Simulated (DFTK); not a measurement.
## InAg under changes of volume

One of the cells (20.797 Å³/atom); the others are scaled copies at fixed shape and fractional positions:

```xyz
2
Lattice="3.4648 0.0000 0.0000 0.0000 3.4648 0.0000 0.0000 0.0000 3.4648" Properties=species:S:1:pos:R:3 pbc="T T T"
In    1.7324    1.7324    1.7324
Ag    0.0000    0.0000    0.0000
```

The cell comes from a database or a generator and needn't be the stable form of this composition.

```yaml
Program: DFTK 0.8.2
Functional: PBE
Potentials_or_basis: dojo.nc.sr.pbe.v0_4_1.standard.upf (PBE)
Cutoff: 1116 eV
k_mesh: 8 × 8 × 8
Occupations: fermi-dirac, width 0.05 eV
Spin: no spin polarisation
```

```csv
volume (Å³/atom),energy over the lowest point (meV/atom),pressure (GPa)
19.549,?,?
19.965,23.67,5.2
20.381,12.17,3.6
20.797,4.77,2.1
21.213,0.88,0.9
21.629,0.00,-0.2
22.045,1.73,-1.2
```

Question: What does the run at 19.549 Å³/atom give?

Answer: Energy over the lowest point 39.93 meV/atom; pressure 7.1 GPa.

Worked out: A Birch-Murnaghan fit of order 3 (a polynomial in V^(-2/3)) to the other rows has its minimum at 21.55 Å³/atom with B0 = V·E''(V) = 53 GPa and B' = 7.0. It gives 39.90 meV/atom at 19.549 Å³/atom, against the run's 39.93, and -dE/dV = 7.3 GPa, against 7.1.

Energies are extrapolated to zero smearing.

Cost: 7 timed runs behind this (PBE single point; inputs of 2 atoms) took 30 to 51 s of wall time each (median 32 s), on one thread of AMD EPYC 9R45 (Zen 5). Launch command: `julia --threads=1 run.jl`. The hosts were shared, so the times are rough.
